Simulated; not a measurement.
The system is CdTe.

```
Te Cd
1.0
     0.00000    3.20500    3.20500
     3.20500    0.00000    3.20500
     3.20500    3.20500    0.00000
Te Cd
1 1
Direct
  0.75000 0.75000 0.75000
  0.00000 0.00000 0.00000
```

* Program: an electronic-structure code
* Task: relaxation of cell and atoms
* Functional: r2SCAN
* Potentials or basis: all-electron LAPW, scalar-relativistic
* Basis error allowed: 0.001 eV/atom
* k mesh: 7 × 7 × 7
* Occupations: fermi-dirac, width 0.05 eV
* Spin: no spin polarisation

At the start: volume 32.92 Å³/atom.

Question: Where does the relaxation end?

Answer: Over 5 steps the energy falls by 22.0 meV/atom and the volume is 35.24 Å³/atom (+7.0 %); space group F-43m (No. 216, to 0.05 Å).

The path:
```tsv
step	energy change (eV)	largest force (eV/Å)	volume (Å³)
1	0.0000	0.0000	65.84
2	-0.0282	0.0000	73.60
3	-0.0438	0.0000	70.87
4	-0.0440	0.0000	70.47
5	-0.0440	0.0000	70.47
```

Final structure:
```
Te Cd
1.0
     0.00000    3.27838    3.27838
     3.27838    0.00000    3.27838
     3.27838    3.27838    0.00000
Te Cd
1 1
Direct
  0.75000 0.75000 0.75000
  0.00000 0.00000 0.00000
```

The r2SCAN cell relaxation behind this (2 atoms in its input) took 71 s (wall time) on one thread of Arm Neoverse V1, with a peak memory of 0.38 GiB. The command was `dft run input.yaml --threads 1 --pin off --max-ram 3072MiB --backend cpu --events-out ev --progress --plain --runs-dir out`. The host was shared with other jobs. The program was a development build.
